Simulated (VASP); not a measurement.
# NiO2 (C2/m) in VASP: further runs

The runs below take NiO2 through single point, with PBE+U, r2SCAN+U.

All numbers are computed with VASP 6.6.1; they aren't measurements. Logs are shortened: lines on timing, memory, paths and dates and some standing lists are left out, and cuts for length are marked.

## Step 1: Starting point

The structure is monoclinic, space group C2/m (No. 12). The conventional cell has a = 4.875 Å, b = 2.814 Å, c = 4.802 Å, α = 90.00°, β = 109.55°, γ = 90.00°. Ni (site symmetry 2/m) is surrounded by 6 O at 1.92 to 1.95 Å. O (site symmetry m) is surrounded by 3 Ni at 1.92 to 1.95 Å.

## Step 2: Single point, PBE+U, non-collinear spin, random start, spin-orbit coupling

Input file INCAR:

```
  ALGO = Fast
  EDIFF = 1E-7
  ENCUT = 520
  GGA = PE
  GGA_COMPAT = F
  ISIF = 2
  ISMEAR = 0
  LASPH = T
  LCHARG = F
  LDAU = T
  LDAUJ = 0 0
  LDAUL = 2 -1
  LDAUPRINT = 1
  LDAUTYPE = 2
  LDAUU = 8 0
  LMAXMIX = 4
  LORBIT = 11
  LORBMOM = T
  LREAL = F
  LSORBIT = T
  LWAVE = F
  MAGMOM = 0.193 -0.059 -0.11 0 0 0 0 0 0
  NELM = 150
  PREC = Accurate
  SIGMA = 0.05
```

Input file KPOINTS:

```
k-points
0
Gamma
  8 8 4
```

Input file POSCAR:

```
NiO2
1.0
    2.4376995600     -1.4070497400      0.0000000000
    2.4376995600      1.4070497400      0.0000000000
   -1.6073197100      0.0000000000      4.5253091800
Ni O
1 2
Direct
    0.0000000000      0.0000000000      0.0000000000
    0.7380000000      0.7380000000      0.2310000000
    0.2620000000      0.2620000000      0.7690000000
```

Potentials or basis: VASP PAW PBE potentials, release 64 (Ni, O).

Started as:

```console
> cat potpaw_PBE.64/Ni/POTCAR potpaw_PBE.64/O/POTCAR > POTCAR
> mpirun -np 1 vasp_ncl > vasp.out
```

OUTCAR:

```text
EDIFF = 1E-7
   ENCUT = 520
   GGA = PE
   ISIF = 2
   ISMEAR = 0
   LASPH = T
   LORBIT = 11
   LREAL = F
   LSORBIT = T
   NELM = 150
   PREC = Accurate

 ion  position               nearest neighbor table
   1  0.000  0.000  0.000-   2 1.92   2 1.92   3 1.92   3 1.92   2 1.95   3 1.95
   2  0.738  0.738  0.231-   1 1.92   1 1.92   1 1.95
   3  0.262  0.262  0.769-   1 1.92   1 1.92   1 1.95

  LATTYP: Found a base centered monoclinic cell.
 ALAT       =     4.8753991200
 B/A-ratio  =     0.5772039193
 C/A-ratio  =     0.9850025755
 COS(beta)  =    -0.3346992427

  Lattice vectors:

 A1 = (   2.4376995600,  -1.4070497400,   0.0000000000)
 A2 = (   2.4376995600,   1.4070497400,   0.0000000000)
 A3 = (  -1.6073197100,   0.0000000000,   4.5253091800)

Analysis of symmetry for initial positions (statically):
=====================================================================
 Subroutine PRICEL returns:
 Original cell was already a primitive cell.

 Routine SETGRP: Setting up the symmetry group for a
 base centered monoclinic supercell.

 Subroutine GETGRP returns: Found  4 space group operations
 (whereof  4 operations were pure point group operations)
 out of a pool of  4 trial point group operations.

The static configuration has the point symmetry C_2h.

Analysis of symmetry for dynamics (positions and initial velocities):
=====================================================================
 Subroutine PRICEL returns:
 Original cell was already a primitive cell.

 Routine SETGRP: Setting up the symmetry group for a
 base centered monoclinic supercell.

 Subroutine GETGRP returns: Found  4 space group operations
 (whereof  4 operations were pure point group operations)
 out of a pool of  4 trial point group operations.

The dynamic configuration has the point symmetry C_2h.

Analysis of structural, dynamic, and magnetic symmetry:
=====================================================================
 Subroutine PRICEL returns:
 Original cell was already a primitive cell.

 Routine SETGRP: Setting up the symmetry group for a
 base centered monoclinic supercell.

[... 1040 lines left out ...]
     2.437699560  1.407049740  0.000000000     0.205111412  0.355353465  0.072852396
    -1.607319710  0.000000000  4.525309180     0.000000000  0.000000000  0.220979376

 POSITION                                       TOTAL-FORCE (eV/Angst)
 -----------------------------------------------------------------------------------
      0.00000      0.00000      0.00000         0.000000     -0.000000      0.000000
      3.22675      0.00000      1.04535         0.219741     -0.000000     -2.133221
      0.04133      0.00000      3.47996        -0.219741      0.000000      2.133221
 -----------------------------------------------------------------------------------
    total drift:                               -0.000000      0.000000     -0.000000

  FREE ENERGIE OF THE ION-ELECTRON SYSTEM (eV)
  ---------------------------------------------------
  free  energy   TOTEN  =       -12.9911745356 eV

  energy  without entropy=      -12.9911745356  energy(sigma->0) =      -12.99117454

 orbital moment (x)

 # of ion     p       d       tot
 ----------------------------------------
  1         0.000   0.000   0.000
  2        -0.000   0.000  -0.000
  3        -0.000   0.000  -0.000
 ----------------------------------------
           -0.000   0.000   0.000

 orbital moment (y)

 # of ion     p       d       tot
 ----------------------------------------
  1        -0.000  -0.000  -0.000
  2         0.000   0.000   0.000
  3         0.000   0.000   0.000
 ----------------------------------------
            0.000  -0.000  -0.000

 orbital moment (z)

 # of ion     p       d       tot
 ----------------------------------------
  1        -0.000  -0.000  -0.000
  2         0.000   0.000   0.000
  3         0.000   0.000   0.000
 ----------------------------------------
            0.000  -0.000  -0.000

 Spin-Orbit-Coupling matrix elements

 Ion:    1  E_soc:     -0.0274818
 l=   1
     0.0000000    -0.0003307    -0.0003409
    -0.0003307     0.0000000    -0.0003215
    -0.0003409    -0.0003215     0.0000000
 l=   2
     0.0000000    -0.0009840     0.0000000    -0.0010159    -0.0029329
    -0.0009840     0.0000000    -0.0021413    -0.0014147    -0.0010247
     0.0000000    -0.0021413     0.0000000    -0.0021914     0.0000000
    -0.0010159    -0.0014147    -0.0021914     0.0000000    -0.0010430
    -0.0029329    -0.0010247     0.0000000    -0.0010430     0.0000000
 l=   3
     0.0000000     0.0000000     0.0000000     0.0000000     0.0000000     0.0000000     0.0000000
     0.0000000     0.0000000     0.0000000     0.0000000     0.0000000     0.0000000     0.0000000
     0.0000000     0.0000000     0.0000000     0.0000000     0.0000000     0.0000000     0.0000000
     0.0000000     0.0000000     0.0000000     0.0000000     0.0000000     0.0000000     0.0000000
[... 29 lines left out ...]
 l=   2
     0.0000000     0.0000000     0.0000000     0.0000000     0.0000000
     0.0000000     0.0000000     0.0000000     0.0000000     0.0000000
     0.0000000     0.0000000     0.0000000     0.0000000     0.0000000
     0.0000000     0.0000000     0.0000000     0.0000000     0.0000000
     0.0000000     0.0000000     0.0000000     0.0000000     0.0000000
 l=   3
     0.0000000     0.0000000     0.0000000     0.0000000     0.0000000     0.0000000     0.0000000
     0.0000000     0.0000000     0.0000000     0.0000000     0.0000000     0.0000000     0.0000000
     0.0000000     0.0000000     0.0000000     0.0000000     0.0000000     0.0000000     0.0000000
     0.0000000     0.0000000     0.0000000     0.0000000     0.0000000     0.0000000     0.0000000
     0.0000000     0.0000000     0.0000000     0.0000000     0.0000000     0.0000000     0.0000000
     0.0000000     0.0000000     0.0000000     0.0000000     0.0000000     0.0000000     0.0000000
     0.0000000     0.0000000     0.0000000     0.0000000     0.0000000     0.0000000     0.0000000

 total charge

# of ion       s       p       d       tot
------------------------------------------
    1        0.446   0.670   8.331   9.447
    2        1.597   3.256   0.000   4.853
    3        1.597   3.256   0.000   4.853
--------------------------------------------------
tot          3.639   7.181   8.331  19.152

 magnetization (x)

# of ion       s       p       d       tot
------------------------------------------
    1       -0.000  -0.000  -0.000  -0.000
    2       -0.000   0.000   0.000   0.000
    3       -0.000   0.000   0.000   0.000
--------------------------------------------------
tot         -0.000   0.000  -0.000  -0.000

 magnetization (y)

# of ion       s       p       d       tot
------------------------------------------
    1       -0.000  -0.000  -0.000  -0.000
    2        0.000   0.000   0.000   0.000
    3        0.000   0.000   0.000   0.000
--------------------------------------------------
tot         -0.000   0.000  -0.000  -0.000

 magnetization (z)

# of ion       s       p       d       tot
------------------------------------------
    1        0.000  -0.000  -0.000  -0.000
    2       -0.000   0.000   0.000   0.000
    3       -0.000   0.000   0.000   0.000
--------------------------------------------------
tot         -0.000   0.000  -0.000  -0.000
```

OSZICAR:

```text
N       E                     dE             d eps       ncg     rms          rms(c)
DAV:   1     0.221223737017E+03    0.22122E+03   -0.10993E+04  7952   0.179E+03
DAV:   2     0.106161701545E+02   -0.21061E+03   -0.19561E+03  8978   0.423E+02
[... 20 lines left out ...]
RMM:  23    -0.129911742274E+02    0.30767E-05   -0.12157E-05  9086   0.478E-02    0.874E-03
RMM:  24    -0.129911750729E+02   -0.84549E-06   -0.11243E-05  9309   0.472E-02    0.413E-03
RMM:  25    -0.129911748631E+02    0.20978E-06   -0.34205E-06  8996   0.274E-02    0.393E-03
RMM:  26    -0.129911747962E+02    0.66904E-07   -0.15916E-06  8947   0.183E-02    0.298E-03
RMM:  27    -0.129911745901E+02    0.20611E-06   -0.32744E-07  8003   0.867E-03    0.176E-03
RMM:  28    -0.129911745356E+02    0.54519E-07   -0.19855E-07  7079   0.650E-03
   1 F= -.12991175E+02 E0= -.12991175E+02  d E =-.487842E-20  mag=     0.0000     0.0000     0.0000
```

Run time: 7.7 min. Hardware: 1 thread of Intel Xeon Platinum 8488C (Sapphire Rapids), shared host; peak memory 0.36 GiB.

Results:

```yaml
Free_energy: -12.9912 eV
Pressure: -18.3 GPa
Largest_force: 2.145 eV/Å
Net_moment: 0.00 μB per cell
Valence_electrons_inside_the_program's_atomic_spheres: Ni 9.45; O 4.85
```

Forces in eV/Å, atoms in the order of the input:
```
Ni   0.000  0.000  0.000
O    0.220  0.000 -2.133
O   -0.220  0.000  2.133
```

Stress tensor (GPa, compression positive):
```
-18.40   0.00   2.30
  0.00 -17.20   0.00
  2.30   0.00 -19.16
```

Moments on the atoms (μB; x, y, z):
```
Ni  0.00 0.00 0.00
O   0.00 0.00 0.00
O   0.00 0.00 0.00
```

Caveat: forces of over 1 eV/Å show positions far from the minimum, so gaps and moduli don't describe the material at rest.

## Step 3: Single point, r2SCAN+U, collinear spin, random start

Input file INCAR:

```
SYSTEM = NiO2
PREC = Accurate
ENCUT = 520
EDIFF = 1E-7
ISMEAR = 0
SIGMA = 0.05
LREAL = .False.
LASPH = .True.
NELM = 100
ALGO = Normal
ISIF = 2
LWAVE = .False.
LCHARG = .False.
ISPIN = 2
MAGMOM = -0.21 0 0
LORBIT = 11
LMAXMIX = 4
LDAU = .True.
LDAUTYPE = 2
LDAUL = 2 -1
LDAUU = 7 0
LDAUJ = 0 0
LDAUPRINT = 1
METAGGA = R2SCAN
LMIXTAU = .True.
NBANDS = 22
```

Input file KPOINTS:

```
Automatic mesh
0
Gamma
  8 8 4
  0 0 0
```

POSCAR is that of step 2.

Potentials or basis: VASP PAW PBE potentials, release 64 (Ni, O).

Started as:

```console
> cat potpaw_PBE.64/Ni/POTCAR potpaw_PBE.64/O/POTCAR > POTCAR
> mpirun -np 1 vasp_std > vasp.out
```

It took 13 min on 1 thread of AMD EPYC 7R43 (Zen 3), shared host; peak memory 0.2 GiB.

Results (log left out):

* Free energy: -22.4370 eV
* Pressure: -24.5 GPa
* Largest force: 2.486 eV/Å
* Band gap on the k mesh: 1.14 eV, indirect (least direct gap 1.61 eV)
* Net moment: 0.00 μB per cell
* Valence electrons inside the program's atomic spheres: Ni 9.39; O 4.88

Forces in eV/Å, atoms in the order of the input:
```
Ni   0.000  0.000  0.000
O    0.238  0.000 -2.474
O   -0.238  0.000  2.474
```

Stress tensor (GPa, compression positive):
```
-24.70   0.00   2.47
  0.00 -23.50   0.00
  2.47   0.00 -25.18
```

Levels at points of the mesh, in eV from the valence-band top:
Spin up:
```tsv
k point	band 8	band 9	band 10	band 11	band 12	band 13	band 14	band 15
(0.00, 0.00, 0.00)	-2.32	-0.41	-0.34	0.00	2.23	2.37	8.57	12.32
(0.50, 0.00, 0.00)	-3.31	-2.25	-1.74	-1.63	1.68	2.14	13.67	14.21
(0.50, 0.50, 0.00)	-3.10	-2.31	-1.87	-1.24	2.08	2.40	12.68	13.20
(0.00, 0.00, 0.50)	-1.74	-1.47	-0.52	-0.42	2.27	2.44	10.39	11.46
(0.50, 0.00, 0.50)	-3.19	-2.36	-1.85	-1.28	2.13	2.30	12.75	13.20
(0.50, 0.50, 0.50)	-3.18	-2.28	-1.68	-1.52	1.61	2.24	13.72	14.12
```
Spin down:
| k point | band 8 | band 9 | band 10 | band 11 | band 12 | band 13 | band 14 | band 15 |
| --- | --- | --- | --- | --- | --- | --- | --- | --- |
| (0.00, 0.00, 0.00) | -2.32 | -0.41 | -0.34 | 0.00 | 2.23 | 2.37 | 8.57 | 12.32 |
| (0.50, 0.00, 0.00) | -3.31 | -2.25 | -1.73 | -1.63 | 1.68 | 2.14 | 13.67 | 14.21 |
| (0.50, 0.50, 0.00) | -3.10 | -2.31 | -1.87 | -1.24 | 2.09 | 2.40 | 12.68 | 13.20 |
| (0.00, 0.00, 0.50) | -1.74 | -1.47 | -0.52 | -0.42 | 2.28 | 2.44 | 10.39 | 11.46 |
| (0.50, 0.00, 0.50) | -3.19 | -2.36 | -1.85 | -1.28 | 2.13 | 2.30 | 12.75 | 13.20 |
| (0.50, 0.50, 0.50) | -3.18 | -2.28 | -1.68 | -1.52 | 1.61 | 2.23 | 13.72 | 14.12 |

Eigenvalues of the final occupation matrices:
```
    site  spin  trace               eigenvalues
site 1 d     1   4.14  0.57 0.58 0.99 1.00 1.00
site 1 d     2   4.14  0.57 0.58 0.99 1.00 1.00
```

Caveat: the PAW data sets were made with another functional, which shifts forces and pressure a little. A k mesh can miss the band edges.
